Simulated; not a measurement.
## Electric field gradients in NbIO2

The cell is a Materials Project structure (computed, not necessarily an observed phase), taken as it stands.

Space group Pnma (No. 62); a = 21.4195, b = 3.8007, c = 3.9668 Å.

```
site  Wyckoff  site symmetry       x       y       z
  Nb       4c            .m.  0.9344  0.2500  0.5468
   I       4c            .m.  0.6720  0.2500  0.9972
  O9       4c            .m.  0.4282  0.2500  0.4967
 O12       4c            .m.  0.4685  0.7500  0.0067
```

One atom of each set is listed.

The numbers come from a DFT calculation (PBE, plane waves and PAW, scalar-relativistic, 420 eV cutoff, Γ-centred 1×6×5 k-points, Fermi–Dirac smearing 0.02 eV).

V_zz is the principal component of the electric field gradient with the largest magnitude, η = (V_xx − V_yy)/V_zz and C_Q = eQV_zz/h.

⁹³Nb: I = 9/2, Q = -320.0 mb; 127I: I = 5/2, Q = -688.2 mb; ¹⁷O: I = 5/2, Q = -25.58 mb. Nuclear quadrupole moments: year-2017 set (Pyykkö).

Problem. Which values are expected at the nuclei?

Solution. 

| site | atoms | first shell | V_xx, V_yy, V_zz (10²¹ V/m²) | η | C_Q (MHz) |
| --- | --- | --- | --- | --- | --- |
| Nb | 4 | 5 O at 1.82–2.16 Å | 0.68, 12.20, -12.88 | 0.89 | 99.6 |
| I | 4 | 2 Nb at 2.97 Å, angle 79° | 17.69, 21.8, -39.5 | 0.10 | 657 |
| O9 | 4 | 2 Nb at 1.82–2.16 Å, angle 172° | -0.37, -0.87, 1.24 | 0.41 | -0.767 |
| O12 | 4 | 3 Nb at 2.05–2.09 Å | 1.38, 2.99, -4.37 | 0.37 | 2.70 |

At I V_zz stands upright on the plane of its two bonds (within 2°). At O12 V_zz stands upright on the plane through its three neighbours (within 1°).

The largest force is 0.5 eV/Å, so the atoms aren't at the calculated equilibrium and relaxing them would move these values. Without spin–orbit coupling the gradients at and beside I can be off by some per cent, at some sites by more.

The run behind this (16 atoms in its input) took 49 s (wall time) on one thread of Arm Neoverse V1. Launch command: `dft run input.yaml --threads 1 --pin off --max-ram 2560MiB --backend cpu --events-out ev --progress --plain --runs-dir out`. The host was shared, and the program was a development build.
